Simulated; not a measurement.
Input, command and steps of a relaxation.

```yaml
crystal:
  lattice:
    - [-1.8313510308, 1.8313510308, 4.1768923385]
    - [1.8313510308, -1.8313510308, 4.1768923385]
    - [1.8313510308, 1.8313510308, -4.1768923385]
  atoms:
    - { symbol: Ta, position: [0.0, 0.0, 0.0] }
    - { symbol: Ga, position: [0.75, 0.25, 0.5] }
    - { symbol: Ga, position: [0.25, 0.75, 0.5] }
    - { symbol: Ga, position: [0.5, 0.5, 0.0] }
basis:
  ecutwfc: 420
kpoints:
  mp_grid: { grid: [16, 16, 16] }
hamiltonian:
  xc: pbesol
scf:
  occupations: { method: gaussian, width: 0.1 }
output:
  forces: true
  stress: true
  eigenvalues: true
relax:
  adjacent_minimum: "off"
  f_tol: 0.01
  max_steps: 30
  cell: { stress_tol: 0.1, fix: [volume] }
```

```bash
dft run input.yaml --threads 1 --pin off --max-ram 2560MiB --backend cpu --events-out ev --progress --plain --runs-dir out
```

Computed with DFT PBEsol, scalar-relativistic, plane waves, PAW.

The volume is held at 0.91 times that of the relaxed cell.

Of 3 frames 3 are shown, positions in Å and forces in eV/Å; the SCF threshold varies from step to step. Steps run on the plane waves of an earlier cell, with a Pulay correction in the pressure. The basis is chosen afresh for the last frame, the zero of the energies, and at times for earlier ones too; energy and pressure step there, also at an unchanged geometry.

```xyz
4
Lattice="-1.8314 1.8314 4.1769 1.8314 -1.8314 4.1769 1.8314 1.8314 -4.1769" Properties=species:S:1:pos:R:3:forces:R:3 pbc="T T T" step=1 free_energy_over_end_meV_per_atom=0.00 pressure_GPa=16.60
Ta    0.0000    0.0000    0.0000    0.0000    0.0000    0.0000
Ga    0.0000    1.8314    2.0884    0.0000    0.0000    0.0000
Ga    1.8314    0.0000    2.0884    0.0000    0.0000    0.0000
Ga    0.0000    0.0000    4.1769    0.0000    0.0000    0.0000
4
Lattice="-1.8322 1.8322 4.1732 1.8322 -1.8322 4.1732 1.8322 1.8322 -4.1732" Properties=species:S:1:pos:R:3:forces:R:3 pbc="T T T" step=2 free_energy_over_end_meV_per_atom=0.00 pressure_GPa=16.59
Ta    0.0000    0.0000    0.0000    0.0000    0.0000    0.0000
Ga    0.0000    1.8322    2.0866    0.0000    0.0000    0.0000
Ga    1.8322    0.0000    2.0866    0.0000    0.0000    0.0000
Ga    0.0000    0.0000    4.1732    0.0000    0.0000    0.0000
4
Lattice="-1.8322 1.8322 4.1732 1.8322 -1.8322 4.1732 1.8322 1.8322 -4.1732" Properties=species:S:1:pos:R:3:forces:R:3 pbc="T T T" step=3 free_energy_over_end_meV_per_atom=0.00 pressure_GPa=16.59
Ta    0.0000    0.0000    0.0000    0.0000    0.0000    0.0000
Ga    0.0000    1.8322    2.0866    0.0000    0.0000    0.0000
Ga    1.8322    0.0000    2.0866    0.0000    0.0000    0.0000
Ga    0.0000    0.0000    4.1732    0.0000    0.0000    0.0000
```

The run took 110 s on 1 thread of Arm Neoverse V2, on a shared host, peak memory 0.73 GiB.

Spin–orbit coupling is left out, which can shift energies with elements as heavy as these.